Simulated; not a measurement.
## CaNiN under changes of volume

One of the cells (14.981 Å³/atom); the others are scaled copies at fixed shape and fractional positions:

```
Ni Ca N
1.0
     3.58090    0.00000    0.00000
     0.00000    3.58090    0.00000
     0.00000    0.00000    7.00960
Ni Ca N
2 2 2
Direct
  0.50000 0.50000 0.50000
  0.50000 0.50000 0.00000
  0.00000 0.00000 0.75000
  0.00000 0.00000 0.25000
  0.50000 0.00000 0.50000
  0.00000 0.50000 0.00000
```

* Program: an electronic-structure code
* Functional: PBE
* Potentials or basis: built-in PAW
* Cutoff: 420 eV (not typed: the program's choice for these potentials)
* k mesh: 8 × 8 × 4
* Occupations: fermi-dirac, width 0.05 eV
* Spin: collinear spin, ferromagnetic start
* Starting moments: [1.0, 1.0, 0.0, 0.0, 0.0, 0.0] μB

| volume (Å³/atom) | energy over the lowest point (meV/atom) | pressure (GPa) | moment (μB per cell) |
| --- | --- | --- | --- |
| 14.082 | 14.85 | 6.7 | 0.00 |
| 14.381 | 5.05 | 3.9 | 0.00 |
| 14.681 | 0.33 | 1.3 | 0.00 |
| 14.981 | 0.00 | -1.0 | 0.24 |
| 15.280 | ? | ? | ? |
| 15.580 | 11.01 | -4.9 | 0.41 |
| 15.879 | 21.65 | -6.5 | 0.46 |

Q: What does the run at 15.280 Å³/atom give?

A: Energy over the lowest point 3.67 meV/atom; pressure -3.0 GPa; moment 0.34 μB per cell.

Worked out: A Birch-Murnaghan fit of order 3 (a polynomial in V^(-2/3)) to the other rows has its minimum at 14.85 Å³/atom with B0 = V·E''(V) = 112 GPa and B' = 4.2 at fixed shape and positions, which overstates the stiffness. It gives 3.69 meV/atom at 15.280 Å³/atom, against the run's 3.67, and -dE/dV = -3.0 GPa, against -3.0. The moment follows no smooth curve through the other rows.

Energies are extrapolated to zero smearing.

Caveats: the starting moments weren't kept (some runs).

Time and hardware: 7 timed runs behind this (PBE single point; inputs of 6 atoms) needed 15 to 25 s of wall time each (median 23 s), on 2 threads of Intel Xeon at 2.7 GHz. Launch command: `dft run input.yaml --threads 2 --pin off --max-ram 5120MiB --backend cpu --events-out ev --progress --plain --runs-dir out`. The hosts were shared with other jobs. The program was a development build.
